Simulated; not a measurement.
Input and command of a plane-wave DFT calculation:

```yaml
crystal:
  lattice:
    - [3.8417168286, 0.0, 0.0]
    - [-1.9208584143, 3.3270243677, 0.0]
    - [0.0, 0.0, 27.6076844747]
  atoms:
    - { symbol: Si, position: [0.3333333333, 0.6666666667, 0.3078852922] }
    - { symbol: Si, position: [0.0, 0.0, 0.336289962] }
    - { symbol: Si, position: [0.0, 0.0, 0.4215039717] }
    - { symbol: Si, position: [0.6666666667, 0.3333333333, 0.449198829] }
    - { symbol: Si, position: [0.6666666667, 0.3333333333, 0.5365664917] }
    - { symbol: Si, position: [0.3333333333, 0.6666666667, 0.5609824022] }
    - { symbol: Si, position: [0.0, 0.5, 0.6312526924], spin: 1.0 }
    - { symbol: F, position: [0.0577330227, 0.4087031489, 0.6873964809] }
basis:
  ecutwfc: 420
kpoints:
  mp_grid: { grid: [9, 9, 1] }
hamiltonian:
  xc: pbesol
scf:
  occupations: { method: gaussian, width: 0.05 }
output:
  forces: true
  eigenvalues: true
  populations: true
magnetization:
  spin_polarized: true
relax:
  adjacent_minimum: "off"
  f_tol: 0.03
  max_steps: 70
  constraints: [{ sites: [0, 1, 2] }]
efield:
  axis: 3
  dipole_correction: true
  ramp_width: 0.04
```

```bash
dft run input.yaml --threads 2 --pin off --max-ram 5120MiB --backend cpu --events-out ev --progress --plain --runs-dir out
```

Processor: Intel(R) Xeon(R) 6975P-C (Granite Rapids), 2 threads, on a host shared with other jobs.

Question: Estimate time, memory and problem size.

Answer: About 5.5 min on 2 threads of Intel(R) Xeon(R) 6975P-C (Granite Rapids), with other jobs on the host, peak memory 1 GiB. It solves 26 bands at 41 k points (the mesh reduced by symmetry) with about 6909 plane waves, in 107 SCF iterations over 13 ionic steps.
